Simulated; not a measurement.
# YbI2 (P-3m1): further runs

Runs on YbI2. Level: PBEsol. Tasks: single point, equation of state.

Program: an electronic-structure code. These are calculated values, not measurements. Logs are shortened: lines on timing, memory, paths and dates and some standing lists are left out, and cuts for length are marked.

## (1) The crystal as given

It takes space group P-3m1 (No. 164, trigonal). Conventional cell: a = 4.496 Å, b = 4.496 Å, c = 7.697 Å, α = 90.00°, β = 90.00°, γ = 120.00°. Around Yb (site symmetry -3m) lie 6 I at 3.15 Å. I (site symmetry 3m) has 3 Yb at 3.15 Å as nearest neighbours.

The cell comes from a database or a generator and needn't be the stable form of this composition.

## (2) Single point, PBEsol, collinear spin, ferromagnetic start, 42.21 Å³/atom (volume scaled by 0.94)

input.yaml

```yaml
crystal:
  lattice:
    - [4.4039234473, 0.0, 0.0]
    - [-2.2019617237, 3.8139095817, 0.0]
    - [0.0, 0.0, 7.5399056255]
  atoms:
    - { symbol: Yb, position: [0.0, 0.0, 0.0], spin: 1.0 }
    - { symbol: I, position: [0.6666666667, 0.3333333333, 0.230881] }
    - { symbol: I, position: [0.3333333333, 0.6666666667, 0.769119] }
hamiltonian:
  xc: pbesol
  pseudopotentials: { kind: paw }
magnetization:
  spin_polarized: true
kpoints:
  mp_grid: { grid: [7, 7, 4] }
scf:
  occupations: { method: fermi_dirac, width: 0.05 }
output:
  forces: true
  stress: true
  eigenvalues: true
  write_density: true
  write_potential: true
  elf: true
  volumetric_format: npy
```

Potentials or basis: built-in PAW.

Launch:

```bash
dft run input.yaml --threads 2 --pin off --max-ram 5632MiB --backend cpu --events-out ev --progress --plain --runs-dir out
```

Log:

```text
Warning: where an SCF of this run starts from atoms to list the orders of its open shells, Yb (site 0, from 0) starts with 0.44 μB on its 4f shell and 0.44 μB on its 5d shell, in the place of the 1.00 μB that the deck gives it: its open shells can hold no more by Hund's first rule. To start from spheres of the given moment, type scf.initial_density.shell_occupations: []
Warning: RAYON_NUM_THREADS=2 ignored (pool sized by the plan → 2); use --threads N
Engine: dft, x86_64-unknown-linux-gnu
Pseudopotentials: kind: paw
Pseudopotential: Yb, paw, valence charge 24, recommended cutoff 420 eV (normal), Yb.paw
Pseudopotential: I, paw, valence charge 17, recommended cutoff 420 eV (normal), I.paw
Functional definition: PBEsol
  exchange = pbesol_x
  correlation = pbesol_c
Crystal: 3 atoms, lattice volume = 126.642 Å³
Basis set: ecut = 420 eV, 2515 PW (Γ), exchange–correlation on 60×60×108 points (8 copies of the dense FFT grid, shifted against one another)
Bands: 36, of which v1, the nominal top of the filled ones, is band 29 counted from 1 (28 counted from 0)
Symmetry: 12 space group operations
Space group: P-3m1 (ITA 164), of the structure as read, at distance tolerance 5.0e-5 Å
Magnetic group: BNS 164.85 (UNI 1315), of the structure as read, at distance tolerance 5.0e-5 Å
k-points: 28 of 196
Non-local potential: Yb, projectors of the file, l = 0: 3, l = 1: 2, l = 2: 2, l = 3: 3
Non-local potential: I, projectors of the file, l = 0: 2, l = 1: 2, l = 2: 2, l = 3: 2
PAW form: soft (Blöchl's): semilocal exchange-correlation on the pseudo side does not see the compensation charge
PAW frozen core: Yb, regenerated for the run's functional, and the local potential with it (the file was generated under x = pbe(κ = 0.804, μ = 0.2195149727645171), c = pbe(β = 0.06672455060314922))
PAW frozen core: I, regenerated for the run's functional, and the local potential with it (the file was generated under x = pbe(κ = 0.804, μ = 0.2195149727645171), c = pbe(β = 0.06672455060314922))
PAW one-centre angular grid: Yb, 590 points (default); XC on 64 Gauss nodes
PAW one-centre angular grid: I, 590 points (default); XC on 64 Gauss nodes
Initial density: superposition of atomic densities (chi_scale 0.1, normalization cell)
Starting moments: Σ|m| = 1 μB on 1 of 3 sites
Initial wavefunctions: pseudopotential atomic-orbital guess
Functional: x = pbesol(κ = 0.804, μ = 0.12345679012345678), c = pbesol(β = 0.046)
iter 1 solved again at ethr=6.89e-4 eV; its pass at ethr=3.10e-3 eV (dr2=3.99e-1 eV) is discarded
SCF iter   1: F=—  HF=-28545.163585 eV  |F-HF|=—  |Δ(HF+E_count)|=         —  Δρ=1.79e-2 (↑1.46e-2 ↓1.79e-2)  dr2=4.25e-1  dr2_m=2.54e-1  M=0.209 μB ∫|m|=0.257 μB  β_m=0.30  ethr=6.89e-4  ⟨swp⟩=1.3  Hψ=10463  notcnv=0
Mixer restart at iter 1: flushing history
preconditioner: auto → Resta (q_TF=auto, 2.395 Å⁻¹)  ε∞=8.8  [insulator: Δε(μ)=0.162 eV  Ē_g=6.454 eV  σ=0.050 eV  W_gap=0.67  n_scr=34 (ndim 8)  ℏωp=18.1 eV  f_vac=0.200  D(μ)=3.10/eV (n_scr^D=22)  ε∞_Penn≈8.8]
spin=Collinear: Resta preconditioning applied to the charge; magnetization (m = ρ↑ − ρ↓) channel mixes plain (no charge-response kernel on spin).
SCF iter   2: F=—  HF=-28545.237620 eV  |F-HF|=—  |Δ(HF+E_count)|=   7.40e-2  Δρ=1.43e-2 (↑1.14e-2 ↓1.43e-2)  dr2=2.67e-1  dr2_m=1.61e-1  M=0.164 μB ∫|m|=0.204 μB  β_m=0.59  ethr=6.89e-4  ⟨swp⟩=2.1  Hψ=2468  notcnv=0  defer=1
SCF iter   3: F=—  HF=-28545.499559 eV  |F-HF|=—  |Δ(HF+E_count)|=   2.62e-1  Δρ=8.18e-3 (↑5.58e-3 ↓8.18e-3)  dr2=2.25e-1  dr2_m=2.31e-3  M=0.005 μB ∫|m|=0.025 μB  β_m=0.50  ethr=4.60e-4  ⟨swp⟩=3.1  Hψ=3710  notcnv=0  defer=31
SCF iter   4: F=—  HF=-28545.531072 eV  |F-HF|=—  |Δ(HF+E_count)|=   3.15e-2  Δρ=3.27e-3 (↑3.27e-3 ↓1.29e-3)  dr2=3.18e-2  dr2_m=1.62e-3  M=0.001 μB ∫|m|=0.016 μB  β_m=0.75  ethr=3.88e-4  ⟨swp⟩=3.1  Hψ=4482  notcnv=0  defer=71
SCF iter   5: F=—  HF=-28545.559567 eV  |F-HF|=—  |Δ(HF+E_count)|=   2.85e-2  Δρ=2.44e-3 (↑5.88e-4 ↓2.44e-3)  dr2=1.56e-2  dr2_m=1.62e-3  M=0.000 μB ∫|m|=0.007 μB  β_m=0.80  ethr=5.48e-5  ⟨swp⟩=2.3  Hψ=3916  notcnv=0  defer=84
SCF iter   6: F=—  HF=-28545.571090 eV  |F-HF|=—  |Δ(HF+E_count)|=   1.15e-2  Δρ=1.10e-3 (↑4.03e-4 ↓1.10e-3)  dr2=1.38e-3  dr2_m=2.79e-4  M=-0.000 μB ∫|m|=0.006 μB  β_m=0.90  ethr=2.69e-5  ⟨swp⟩=3.0  Hψ=4730  notcnv=0  defer=89
SCF iter   7: F=—  HF=-28545.575322 eV  |F-HF|=—  |Δ(HF+E_count)|=   4.23e-3  Δρ=1.54e-4 (↑1.51e-4 ↓1.54e-4)  dr2=1.47e-4  dr2_m=1.39e-5  M=0.000 μB ∫|m|=0.000 μB  β_m=0.95  ethr=2.38e-6  ⟨swp⟩=2.7  Hψ=4245  notcnv=0  defer=89
SCF iter   8: F=—  HF=-28545.575455 eV  |F-HF|=—  |Δ(HF+E_count)|=   1.32e-4  Δρ=6.77e-5 (↑4.60e-5 ↓6.77e-5)  dr2=4.55e-5  dr2_m=1.03e-6  M=0.000 μB ∫|m|=0.000 μB  β_m=0.97  ethr=2.53e-7  ⟨swp⟩=2.0  Hψ=3188  notcnv=0  defer=89
SCF iter   9: F=—  HF=-28545.575514 eV  |F-HF|=—  |Δ(HF+E_count)|=   5.95e-5  Δρ=4.67e-5 (↑2.00e-5 ↓4.67e-5)  dr2=6.54e-6  dr2_m=6.90e-7  M=-0.000 μB ∫|m|=0.000 μB  β_m=0.99  ethr=7.85e-8  ⟨swp⟩=2.0  Hψ=3054  notcnv=0  defer=89
SCF iter  10: F=—  HF=-28545.575531 eV  |F-HF|=—  |Δ(HF+E_count)|=   1.68e-5  Δρ=2.69e-5 (↑1.21e-5 ↓2.69e-5)  dr2=2.05e-6  dr2_m=8.70e-8  M=-0.000 μB ∫|m|=0.000 μB  β_m=0.99  ethr=1.13e-8  ⟨swp⟩=2.0  Hψ=2894  notcnv=0  defer=89
SCF iter  11: F=—  HF=-28545.575536 eV  |F-HF|=—  |Δ(HF+E_count)|=   4.48e-6  Δρ=4.65e-6 (↑4.65e-6 ↓3.14e-6)  dr2=1.04e-7  dr2_m=1.18e-9  M=0.000 μB ∫|m|=0.000 μB  β_m=1.00  ethr=3.54e-9  ⟨swp⟩=3.0  Hψ=3768  notcnv=0  defer=89
SCF iter  12: F=—  HF=-28545.575536 eV  |F-HF|=—  |Δ(HF+E_count)|=   1.71e-7  Δρ=6.41e-6 (↑6.41e-6 ↓5.86e-6)  dr2=1.64e-7  dr2_m=1.06e-10  M=-0.000 μB ∫|m|=0.000 μB  β_m=1.00  ethr=1.79e-10  ⟨swp⟩=3.0  Hψ=4150  notcnv=0  defer=89
SCF iter  13: F=—  HF=-28545.575536 eV  |F-HF|=—  |Δ(HF+E_count)|=   5.91e-8  Δρ=9.16e-7 (↑9.16e-7 ↓8.90e-7)  dr2=5.03e-9  dr2_m=1.34e-12  M=0.000 μB ∫|m|=0.000 μB  β_m=1.00  ethr=1.79e-10  ⟨swp⟩=3.0  Hψ=3874  notcnv=0  defer=89
SCF iter  14: F=-28545.575536 eV  HF=-28545.575536 eV  |F-HF|=8.37e-10  |Δ(HF+E_count)|=   6.01e-9  Δρ=4.75e-7 (↑4.75e-7 ↓4.65e-7)  dr2=1.00e-9  dr2_m=2.03e-13  M=-0.000 μB ∫|m|=0.000 μB  ethr=8.67e-12  ⟨swp⟩=14.3  Hψ=15578  notcnv=0
SCF 1 converged in 14 iterations: F = -28545.575536 eV  dr2 = 1.00e-9
WARN: the starting moments were not kept: the SCF closed with an absolute magnetisation of 5.9e-7 μB, where they sum to 1 μB in size (1 site). That is at most 0.1 of that sum. Measured as dr2_m measures the in/out step, that magnetisation stands 2.9e-14 eV from none, at or under the dr2_threshold of 1.0e-7 eV: it is no larger than a step whose dr2_m would equal this threshold. The system may hold no moment; this SCF shows only that its start led to no more than that. To try another start: raise the starting moments (crystal.atoms[].spin, magnetization.per_species, magnetization.initial_magnetization, or on a non-collinear deck that types none of these the spinor_matrix: blocks that start its atoms; where the total moment is fixed, keep their sum and leave initial_magnetization as it is; typed ones take the place of any that the run laid by itself, positive ones on a crystal's lanthanoids without a Hubbard term where scf.initial_density.shell_occupations: [] is typed) or, if the notice of its spin-set hold's release reads "site moments contracting" or "site moments show no strong build", lengthen the hold (scf.mixing.spin_hold: { on: { confirm: 4 } }). Each may lead to a state that holds a moment. A second SCF, from the converged charge density, with the starting moments and any scf.initial_density.shell_occupations laid on it anew, would have followed, and was not run: the deck does not ask for one (magnetization.retry_lost_moments is false, the default). To let it run, set magnetization.retry_lost_moments: true and run the deck again, where that key's refused combinations let it; where memory then withholds it, that run's warning says so.
SCF converged after 14 iterations
Magnetization: -0.0000 μB (29.0000 up, 29.0000 down)
Absolute magnetization: 0.0000 μB (∫|ρ↑−ρ↓|, with the PAW one-centre terms)
Spin contamination: 0.0000 ħ² per cell (⟨S²⟩ above its minimum at these occupations)
Per-site moments (μB) at R_I (Å): [(2.9293240955356037e-8, 1.2710961654225703), (8.75334390164053e-8, 1.2710961654225703), (8.753343902837485e-8, 1.2710961654225703)]
Free energy (F): -28545.575536 eV
Harris-Foulkes:  -28545.575536 eV  (|F-HF|=8.37e-10)
Internal energy: -28545.575332 eV  (E = F + TS)
E sigma→0 (E₀):  -28545.575434 eV
Entropy (-TS):   -0.000204 eV (-0.068 meV/atom)
Fermi energy:    8.026792 eV
--- Per-component energies (eV) ---
  E_band       = -841.311564
  E_kinetic    = 732.260775
  E_local      = -12730.414235  (includes V_loc(G=0)·N_el)
  E_nonlocal   = 388.582162
  E_hartree    = 5979.181929
  E_xc         = -415.400146
  E_vxc        = -458.350039  (∫ρ·V_xc dr)
  E_paw        = -16717.467953  (= ΣΔE_a)
  E_vpaw       = -731.757274  (= ΣTr[D̂ρ^β])
  E_aug_tail   = 0.000048  (compensation charges beyond the density's cutoff)
  E_ewald      = -5784.271390
  E_core_change = 1.953478  (= ΣΔE_core)
  E_smearing   = -0.000204  (= −TS)
  E_closure    = 0.000000  (closes the sum)
  Σ components = -28545.575536   (vs F -28545.575536, Δ=0.00e0)
--- Forces (eV/Å), atoms counted from 1 ---
  atom   1  Yb     0.00000000    -0.00000000     0.00000000
  atom   2  I      0.00000000    -0.00000000     0.10260891
  atom   3  I     -0.00000000     0.00000000    -0.10260891
  max |Σ_I F_I| component: 2.89e-19 eV/Å
--- Stress (GPa, compression-positive) ---
       -0.122275      -0.000000       0.000000
       -0.000000      -0.122275      -0.000000
        0.000000      -0.000000       0.229031
  P = ⅓ Tr σ = -0.0052 GPa (-0.052 kbar)
--- Band table (eV; the first three rows and the last of 56) ---
  k-point 0 ↑: bands = ["-44.0531", "-38.6519", "-38.6519", "-38.6518", "-38.6518", "-38.6451", "-38.6451", "-38.6448", "-38.6448", "-38.6409", "-38.6408", "-16.6028", "-16.5513", "-16.5513", "-6.8399", "-6.3289", "2.0349", "3.7226", "3.7226", "4.4476", "4.5333", "4.5333", "7.4197", "7.4538", "7.4538", "7.4794", "7.5518", "7.5561", "7.5561", "8.7879", "9.6225", "9.6225", "9.6993", "10.1839", "11.3038", "11.3038"]
  k-point 1 ↑: bands = ["-44.0531", "-38.6519", "-38.6519", "-38.6518", "-38.6518", "-38.6451", "-38.6451", "-38.6448", "-38.6448", "-38.6409", "-38.6408", "-16.6029", "-16.5513", "-16.5513", "-6.8149", "-6.3602", "2.2100", "3.7365", "3.7365", "4.0996", "4.5123", "4.5123", "7.4177", "7.4540", "7.4540", "7.4794", "7.5339", "7.5542", "7.5542", "9.0395", "9.6058", "9.6058", "9.9441", "10.3301", "11.4024", "11.4024"]
  k-point 2 ↑: bands = ["-44.0531", "-38.6519", "-38.6519", "-38.6518", "-38.6518", "-38.6451", "-38.6451", "-38.6448", "-38.6448", "-38.6409", "-38.6408", "-16.6029", "-16.5513", "-16.5513", "-6.7860", "-6.3953", "2.4544", "3.7052", "3.7512", "3.7512", "4.4906", "4.4906", "7.4165", "7.4542", "7.4542", "7.4794", "7.5242", "7.5523", "7.5523", "9.1450", "9.5894", "9.5894", "10.2515", "10.8139", "11.5133", "11.5133"]
  k-point 27 ↓: bands = ["-44.0522", "-38.6518", "-38.6517", "-38.6517", "-38.6514", "-38.6450", "-38.6450", "-38.6450", "-38.6448", "-38.6407", "-38.6406", "-16.6100", "-16.5901", "-16.5786", "-6.3127", "-6.3040", "2.3168", "2.7007", "2.9603", "3.4434", "3.7645", "3.8538", "7.4206", "7.4249", "7.4329", "7.4485", "7.4655", "7.4681", "7.4725", "9.7144", "9.7956", "10.7336", "11.1792", "11.8047", "11.9511", "12.1821"]
```

Wall time 7.5 s (2 threads of Intel Xeon 6975P-C (Granite Rapids), shared host); peak memory 0.57 GiB.

What came out:

```
Free energy            : -28545.5755 eV
Pressure               : 0.0 GPa
Largest force          : 0.103 eV/Å
Band gap on the k mesh : 0.81 eV, indirect (least direct gap 0.85 eV)
Net moment             : 0.00 μB per cell
Absolute moment        : 0.00 μB per cell
```

Caveat: odd divisions of the mesh miss points on the zone boundary, where band edges often lie, so the gap on the mesh can be too wide; spin-orbit coupling is left out, which moves the levels of the heavy elements; this functional lacks dispersion, which binds the layers, so the pressure and a relaxed spacing across them are unreliable; without U or exact exchange the f levels are misplaced, which can shift volumes; the PAW data sets come from PBE, with cores solved anew for the run's functional, which leaves a small shift of forces and pressure; the starting moments weren't kept.

(Part 1 of 2 ends here.)
